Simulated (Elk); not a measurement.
## CdTe under changes of volume

One of the cells (32.922 Å³/atom); the others are scaled copies at fixed shape and fractional positions:

```xyz
2
Lattice="0.0000 3.2050 3.2050 3.2050 0.0000 3.2050 3.2050 3.2050 0.0000" Properties=species:S:1:pos:R:3 pbc="T T T"
Te    4.8075    4.8075    4.8075
Cd    0.0000    0.0000    0.0000
```

| Quantity | Value |
| --- | --- |
| Program | Elk 11.2.3 (patched build) |
| Functional | PBEsol |
| Potentials or basis | APW+lo converged |
| rgkmax | 10 |
| k mesh | 7 × 7 × 7 |
| Occupations | fermi-dirac, width 0.05 eV |
| Spin | no spin polarisation |

```csv
volume (Å³/atom),energy over the lowest point (meV/atom),gap on the mesh (eV)
30.947,?,?
31.605,29.05,0.88
32.263,15.41,0.81
32.922,6.40,0.75
33.580,1.36,0.70
34.239,0.00,0.64
34.897,1.82,0.58
```

What does the run at 30.947 Å³/atom give?

Energy over the lowest point 47.77 meV/atom; gap on the mesh 0.94 eV.

Worked out: A Birch-Murnaghan fit of order 3 (a polynomial in V^(-2/3)) to the other rows has its minimum at 34.18 Å³/atom with B0 = V·E''(V) = 41 GPa and B' = 5.1. It gives 47.80 meV/atom at 30.947 Å³/atom, against the run's 47.77. A straight line through the other rows of the gap, of slope -2.97 eV per unit of ln V (its deformation potential), extrapolates to 0.94 eV, against the run's 0.94.

Energies are extrapolated to zero smearing.

Caveats: spin-orbit coupling is left out, which moves the levels of the heavy elements; some core charge leaks from the spheres.

Timing: 7 timed runs behind this (PBEsol equation of state; inputs of 2 atoms) took 63 to 81 s of wall time each (median 71 s), on 4 threads of Arm Neoverse V1. Launch command: `OMP_NUM_THREADS=4 elk`. The hosts were shared, so the times are rough.
